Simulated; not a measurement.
# YSi2Pd2: a short molecular-dynamics run, part 2 of 2

A trajectory of YSi2Pd2, a database structure with 5 atoms that was not relaxed first: 20 steps of 3 fs under a Langevin thermostat and barostat at 900 K and 1 GPa.

DFT PBE, plane waves, norm-conserving pseudopotentials, scalar-relativistic, no spin polarisation.

## Step 4: The trajectory

The COD entry's cell or inner coordinates are ideal or old and differ from later refinements, so a difference from it is no clean test against experiment.

Every step; energies are changes from step 0; msd is the mean square displacement from the start, the centre of mass held:

| time (fs) | T (K) | potential energy change (meV/atom) | conserved energy change (meV/atom) | volume (Å³/atom) | pressure (GPa) | msd Y (Å²) | msd Si (Å²) | msd Pd (Å²) |
| --- | --- | --- | --- | --- | --- | --- | --- | --- |
| 0.0 | 720 | 0.0 | 0.00 | 16.64 | 6.3 | 0.000 | 0.000 | 0.000 |
| 3.0 | 711 | -1.9 | -0.01 | 16.64 | 6.0 | 0.000 | 0.001 | 0.000 |
| 6.0 | 536 | -2.4 | 0.55 | 16.65 | 5.5 | 0.001 | 0.003 | 0.000 |
| 9.0 | 654 | -1.9 | 0.38 | 16.67 | 5.2 | 0.002 | 0.006 | 0.001 |
| 12.0 | 745 | 2.4 | 0.30 | 16.69 | 5.0 | 0.003 | 0.011 | 0.001 |
| 15.0 | 672 | 9.9 | 0.14 | 16.71 | 4.5 | 0.004 | 0.018 | 0.002 |
| 18.0 | 670 | 18.9 | 0.22 | 16.75 | 4.1 | 0.007 | 0.025 | 0.002 |
| 21.0 | 607 | 29.5 | 0.24 | 16.79 | 3.7 | 0.009 | 0.031 | 0.003 |
| 24.0 | 541 | 41.8 | 0.22 | 16.84 | 3.2 | 0.012 | 0.037 | 0.003 |
| 27.0 | 422 | 53.7 | 0.47 | 16.89 | 2.6 | 0.014 | 0.041 | 0.004 |
| 30.0 | 441 | 61.7 | 0.61 | 16.93 | 2.2 | 0.016 | 0.043 | 0.004 |
| 33.0 | 419 | 63.0 | 0.70 | 16.98 | 1.7 | 0.017 | 0.041 | 0.005 |
| 36.0 | 608 | 57.3 | 0.54 | 17.03 | 1.3 | 0.018 | 0.037 | 0.006 |
| 39.0 | 644 | 46.9 | 0.26 | 17.08 | 0.6 | 0.019 | 0.031 | 0.006 |
| 42.0 | 692 | 35.1 | 0.31 | 17.14 | -0.2 | 0.020 | 0.024 | 0.007 |
| 45.0 | 923 | 24.4 | -0.04 | 17.20 | -0.6 | 0.021 | 0.017 | 0.008 |
| 48.0 | 959 | 18.2 | 0.01 | 17.25 | -1.0 | 0.022 | 0.012 | 0.008 |
| 51.0 | 990 | 17.7 | -0.13 | 17.29 | -1.1 | 0.023 | 0.008 | 0.009 |
| 54.0 | 1027 | 23.0 | -0.10 | 17.33 | -1.0 | 0.024 | 0.006 | 0.009 |
| 57.0 | 910 | 33.4 | 0.13 | 17.37 | -0.9 | 0.027 | 0.006 | 0.009 |
| 60.0 | 720 | 45.2 | 0.25 | 17.40 | -0.9 | 0.030 | 0.008 | 0.010 |

time (fs), T (K) and a bar:
```
      0.0        720 ###############
      3.0        711 ##############
      6.0        536 ######
      9.0        654 ############
     12.0        745 ################
     15.0        672 ############
     18.0        670 ############
     21.0        607 #########
     24.0        541 ######
     27.0        422 
     30.0        441 #
     33.0        419 
     36.0        608 #########
     39.0        644 ###########
     42.0        692 #############
     45.0        923 #########################
     48.0        959 ###########################
     51.0        990 ############################
     54.0       1027 ##############################
     57.0        910 ########################
     60.0        720 ###############
```

## Step 5: Snapshots as a file

Positions (Å) and forces (eV/Å):

```xyz
5
Lattice="0.000 4.117 0.000 4.117 0.000 0.000 2.059 2.059 -4.912" Properties=species:S:1:pos:R:3:forces:R:3 pbc="T T T" time_fs=6.0 T=536 dE=-0.0122
Y    -0.008   -0.022    0.011    0.036    0.246   -0.156
Pd    2.073    4.137   -2.466   -0.567   -0.116    0.154
Pd    4.122    2.048   -2.459    0.267    0.327    0.056
Si    2.090    2.083   -1.214   -0.335   -0.136    1.191
Si    4.069    4.143   -3.706    0.599   -0.321   -1.244
5
Lattice="0.000 4.122 0.000 4.122 0.000 0.000 2.061 2.061 -4.918" Properties=species:S:1:pos:R:3:forces:R:3 pbc="T T T" time_fs=15.0 T=672 dE=0.0494
Y    -0.013   -0.049    0.023    0.057    0.622   -0.398
Pd    2.091    4.167   -2.490   -1.011   -0.363    0.439
Pd    4.136    2.043   -2.470    0.501    0.716    0.110
Si    2.147    2.115   -1.178   -0.744   -0.281    0.221
Si    4.013    4.187   -3.776    1.198   -0.694   -0.372
5
Lattice="0.000 4.133 0.000 4.133 0.000 0.000 2.066 2.066 -4.930" Properties=species:S:1:pos:R:3:forces:R:3 pbc="T T T" time_fs=24.0 T=541 dE=0.2089
Y    -0.013   -0.083    0.026   -0.045    1.038   -0.589
Pd    2.092    4.207   -2.523   -0.884   -0.693    0.638
Pd    4.160    2.054   -2.488    0.223    0.959    0.249
Si    2.156    2.128   -1.132   -0.571   -0.285   -1.272
Si    3.993    4.245   -3.852    1.276   -1.020    0.974
5
Lattice="0.000 4.140 0.000 4.140 0.000 0.000 2.070 2.070 -4.939" Properties=species:S:1:pos:R:3:forces:R:3 pbc="T T T" time_fs=30.0 T=441 dE=0.3086
Y    -0.009   -0.091    0.029   -0.095    1.152   -0.687
Pd    2.089    4.227   -2.553   -0.673   -0.766    0.749
Pd    4.176    2.071   -2.501   -0.024    0.910    0.344
Si    2.140    2.131   -1.103   -0.315   -0.283   -2.271
Si    4.010    4.265   -3.886    1.106   -1.014    1.865
5
Lattice="0.000 4.148 0.000 4.148 0.000 0.000 2.074 2.074 -4.948" Properties=species:S:1:pos:R:3:forces:R:3 pbc="T T T" time_fs=36.0 T=608 dE=0.2866
Y    -0.005   -0.086    0.031   -0.113    1.084   -0.758
Pd    2.085    4.251   -2.580   -0.484   -0.848    0.853
Pd    4.186    2.091   -2.515   -0.212    0.847    0.444
Si    2.108    2.123   -1.098   -0.081   -0.163   -2.426
Si    4.044    4.273   -3.887    0.890   -0.920    1.887
5
Lattice="0.000 4.162 0.000 4.162 0.000 0.000 2.081 2.081 -4.965" Properties=species:S:1:pos:R:3:forces:R:3 pbc="T T T" time_fs=45.0 T=923 dE=0.1220
Y     0.002   -0.073    0.021   -0.042    0.911   -0.790
Pd    2.084    4.299   -2.624   -0.186   -1.019    0.949
Pd    4.187    2.126   -2.542   -0.190    0.713    0.498
Si    2.087    2.120   -1.148    0.022    0.082   -1.239
Si    4.123    4.271   -3.859    0.396   -0.686    0.582
5
Lattice="0.000 4.172 0.000 4.172 0.000 0.000 2.086 2.086 -4.977" Properties=species:S:1:pos:R:3:forces:R:3 pbc="T T T" time_fs=54.0 T=1027 dE=0.1152
Y     0.021   -0.062    0.006   -0.019    0.817   -0.827
Pd    2.090    4.337   -2.663    0.222   -1.039    1.090
Pd    4.170    2.163   -2.571    0.055    0.492    0.548
Si    2.074    2.144   -1.232    0.113    0.186    0.042
Si    4.215    4.274   -3.817   -0.370   -0.457   -0.853
5
Lattice="0.000 4.178 0.000 4.178 0.000 0.000 2.089 2.089 -4.985" Properties=species:S:1:pos:R:3:forces:R:3 pbc="T T T" time_fs=60.0 T=720 dE=0.2258
Y     0.034   -0.063   -0.001   -0.023    0.846   -0.828
Pd    2.098    4.357   -2.681    0.580   -0.903    1.261
Pd    4.159    2.195   -2.589    0.161    0.287    0.600
Si    2.055    2.176   -1.268    0.266    0.113    0.413
Si    4.277    4.290   -3.790   -0.983   -0.343   -1.446
```

## Step 6: Results

This closing draws on all 2 parts. Changes of volume or cell count from the first structure of part 1.

| quantity | value |
| --- | --- |
| length | 20 steps of 3 fs |
| temperature, first and last step | 720 and 720 K |
| temperature, second half | mean 758 K, from 419 to 1027 K |
| potential energy, second half | +39 meV/atom from the start |
| largest change of the conserved energy | 0.70 meV/atom |
| volume, first and last step | 16.64 and 17.40 Å³/atom |
| mean square displacement, second half | Y 0.021, Si 0.021, Pd 0.007 Å² |

**Reading.** Against a set 900 K the second half averages 758 K, going from 441 to 720 K over that half. The conserved energy strays from its start by at most 0.70 meV/atom, 0.8 % of the mean kinetic energy, so a step of 3 fs is short enough over this time. No atom gets farther than 0.23 Å from its start, with the drift of the whole removed, against a typical distance of 2.4 Å between sites at the start. The volume changes by +4.6 % from first to last step, and is still moving at the end, so it is no equilibrium value. Settings off the usual here: hamiltonian.pseudopotentials, accuracy; they were drawn at random, not all are sound, and the numbers needn't be the system's own. Averages from a run of 60 fs with 5 atoms are rough. The cutoff lies under what these potentials recommend, so forces and energies are not converged in the basis.

Cost: the run behind this (5 atoms in its input) took 93 s of wall time on 2 threads of Arm Neoverse V1, with a peak memory of 0.32 GiB. Command: `dft run input.yaml --threads 2 --pin off --max-ram 2560MiB --backend cpu --events-out ev --progress --plain --runs-dir out`. The host was shared, and the program was a development build.
